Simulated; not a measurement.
**Cl: the effect of functional**

Crystal: Cl.

```
Cl
1.0
     3.18639   -2.27961    0.00000
     3.18639    2.27961    0.00000
     0.00000    0.00000    8.31804
Cl
4
Direct
  0.37000 0.63000 0.40000
  0.13000 0.87000 0.90000
  0.63000 0.37000 0.60000
  0.87000 0.13000 0.10000
```

The cell isn't the ideal one: volume scaled by 1.04.

Alike in all runs:

* Program: an electronic-structure code
* Task: single point
* Potentials or basis: all-electron LAPW, scalar-relativistic
* Basis error allowed: 0.002 eV/atom
* k mesh: 7 × 7 × 4
* Occupations: fermi-dirac, width 0.05 eV
* Spin: no spin polarisation

One run gave: gap on the mesh 2.21 eV; pressure -3.2 GPa; largest force 0.60 eV/Å. Which functional did it use?
A. LDA
B. PBEsol
C. r2SCAN

A.

| functional | cutoff | gap on the mesh (eV) | pressure (GPa) | largest force (eV/Å) |
| --- | --- | --- | --- | --- |
| LDA | 276 eV (chosen from the basis error) | 2.21 | -3.2 | 0.60 |
| PBEsol | 276 eV (chosen from the basis error) | 2.30 | -1.8 | 0.59 |
| r2SCAN | 275 eV (chosen from the basis error) | 2.73 | -1.6 | 0.62 |

Caveats: an odd mesh through Γ misses points on the zone boundary, where band edges often lie.

Wall time of the runs with 4 atoms in the input: LDA single point, 16 s; PBEsol single point, 18 s; r2SCAN single point, 20 s. They ran on 2 threads of Arm Neoverse V2. The times give a sense of scale, and aren't a controlled comparison. The hosts were shared, and the program was a development build.
